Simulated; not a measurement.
The system is YbAl3.

```
Yb Al
1.0
     4.29210    0.00000    0.00000
     0.00000    4.29210    0.00000
     0.00000    0.00000    4.29210
Yb Al
1 3
Direct
  0.00000 0.00000 0.00000
  0.50000 0.00000 0.50000
  0.50000 0.50000 0.00000
  0.00000 0.50000 0.50000
```

The cell comes from a database or a generator and needn't be the stable form of this composition.

| Property | Result |
| --- | --- |
| Program | unnamed code |
| Task | relaxation of cell and atoms |
| Functional | BLYP |
| Dispersion | D3(BJ) |
| Potentials or basis | built-in PAW |
| Cutoff | 420 eV (not typed: the program's choice for these potentials) |
| k mesh | 6 × 6 × 6 |
| Occupations | fermi-dirac, width 0.05 eV |
| Spin | collinear spin, ferromagnetic start |
| Starting moments | [1.0, 0.0, 0.0, 0.0] μB |

At the start: volume 19.77 Å³/atom.

How do energy, volume and symmetry change on relaxing?

It ends after 7 steps and the volume is 17.69 Å³/atom (-10.5 %); space group Pm-3m (No. 221, to 0.05 Å); moment 0.00 μB per cell.

Step by step:
| step | energy change (eV) | largest force (eV/Å) | volume (Å³) |
| --- | --- | --- | --- |
| 1 | 0.0000 | 0.0000 | 79.07 |
| 2 | -0.1581 | 0.0000 | 67.94 |
| 3 | -0.1846 | 0.0000 | 71.39 |
| 4 | -0.1860 | 0.0000 | 70.82 |
| 5 | -0.1844 | 0.0000 | 70.82 |
| 6 | -0.1845 | 0.0000 | 70.76 |
| 7 | -0.1844 | 0.0000 | 70.76 |

Final structure:
```xyz
4
Lattice="4.1362 0.0000 0.0000 0.0000 4.1362 0.0000 0.0000 0.0000 4.1362" Properties=species:S:1:pos:R:3 pbc="T T T"
Yb    0.0000    0.0000    0.0000
Al    2.0681    0.0000    2.0681
Al    2.0681    2.0681    0.0000
Al    0.0000    2.0681    2.0681
```

Caveat: the plane-wave basis is chosen anew once the cell has moved, so the energies of steps on either side of that aren't comparable; without U or exact exchange the f levels are misplaced, which can shift volumes; pairwise dispersion overbinds metals, which lowers pressure and volume; the PAW data sets come from PBE, with cores solved anew for the run's functional, which leaves a small shift of forces and pressure; the starting moments weren't kept.

The BLYP+D3(BJ) cell relaxation behind this (4 atoms in its input) took 13 s of wall time on 2 threads of Intel Xeon Platinum 8488C (Sapphire Rapids), with a peak memory of 0.54 GiB. Launch command: `dft run input.yaml --threads 2 --pin off --max-ram 5632MiB --backend cpu --events-out ev --progress --plain --runs-dir out`. The host was shared with other jobs. The program was a development build.
